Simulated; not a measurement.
Input, command and steps of a relaxation.

```yaml
crystal:
  lattice:
    - [4.2581960076, 0.0, 0.0]
    - [-2.1290980038, 3.6877059168, 0.0]
    - [0.0, 0.0, 5.5610539806]
  atoms:
    - { symbol: Sb, position: [0.3333333333, 0.6666666667, 0.25] }
    - { symbol: Sb, position: [0.6666666667, 0.3333333333, 0.75] }
    - { symbol: Pt, position: [0.0, 0.0, 0.0] }
    - { symbol: Pt, position: [0.0, 0.0, 0.5] }
basis:
  ecutwfc: 420
kpoints:
  mp_grid: { grid: [12, 12, 8] }
hamiltonian:
  xc: pbesol
scf:
  occupations: { method: gaussian, width: 0.1 }
output:
  forces: true
  stress: true
  eigenvalues: true
relax:
  adjacent_minimum: "off"
  f_tol: 0.01
  max_steps: 30
  cell: { stress_tol: 0.1, fix: [volume] }
```

```bash
dft run input.yaml --threads 1 --pin off --max-ram 2560MiB --backend cpu --events-out ev --progress --plain --runs-dir out
```

The calculation used DFT PBEsol, scalar-relativistic, plane waves, PAW.

The volume is held at 1.06 times that of the relaxed cell.

Of 4 frames 3 are shown, positions in Å and forces in eV/Å; the SCF threshold varies from step to step. Steps run on the plane waves of an earlier cell, with a Pulay correction in the pressure. The basis is chosen afresh for the last frame, the zero of the energies, and at times for earlier ones too; energy and pressure step there, also at an unchanged geometry.

```xyz
4
Lattice="4.2582 0.0000 0.0000 -2.1291 3.6877 0.0000 0.0000 0.0000 5.5611" Properties=species:S:1:pos:R:3:forces:R:3 pbc="T T T" step=1 free_energy_over_end_meV_per_atom=0.10 pressure_GPa=-7.11
Sb    0.0000    2.4585    1.3903    0.0000    0.0000    0.0000
Sb    2.1291    1.2292    4.1708    0.0000    0.0000    0.0000
Pt    0.0000    0.0000    0.0000    0.0000    0.0000    0.0000
Pt    0.0000    0.0000    2.7805    0.0000    0.0000    0.0000
4
Lattice="4.2682 0.0000 0.0000 -2.1341 3.6964 0.0000 0.0000 0.0000 5.5350" Properties=species:S:1:pos:R:3:forces:R:3 pbc="T T T" step=2 free_energy_over_end_meV_per_atom=0.04 pressure_GPa=-7.02
Sb    0.0000    2.4643    1.3837    0.0000    0.0000    0.0000
Sb    2.1341    1.2321    4.1512    0.0000    0.0000    0.0000
Pt    0.0000    0.0000    0.0000    0.0000    0.0000    0.0000
Pt    0.0000    0.0000    2.7675    0.0000    0.0000    0.0000
4
Lattice="4.2641 0.0000 0.0000 -2.1320 3.6928 0.0000 0.0000 0.0000 5.5457" Properties=species:S:1:pos:R:3:forces:R:3 pbc="T T T" step=4 free_energy_over_end_meV_per_atom=0.00 pressure_GPa=-7.06
Sb    0.0000    2.4619    1.3864    0.0000    0.0000    0.0000
Sb    2.1320    1.2309    4.1593    0.0000    0.0000    0.0000
Pt    0.0000    0.0000    0.0000    0.0000    0.0000    0.0000
Pt    0.0000    0.0000    2.7729    0.0000    0.0000    0.0000
```

Time: 70 s on 1 thread of Arm Neoverse V1, with other jobs on the host, peak memory 0.52 GiB.

Spin–orbit coupling is left out, which can shift energies with elements as heavy as these.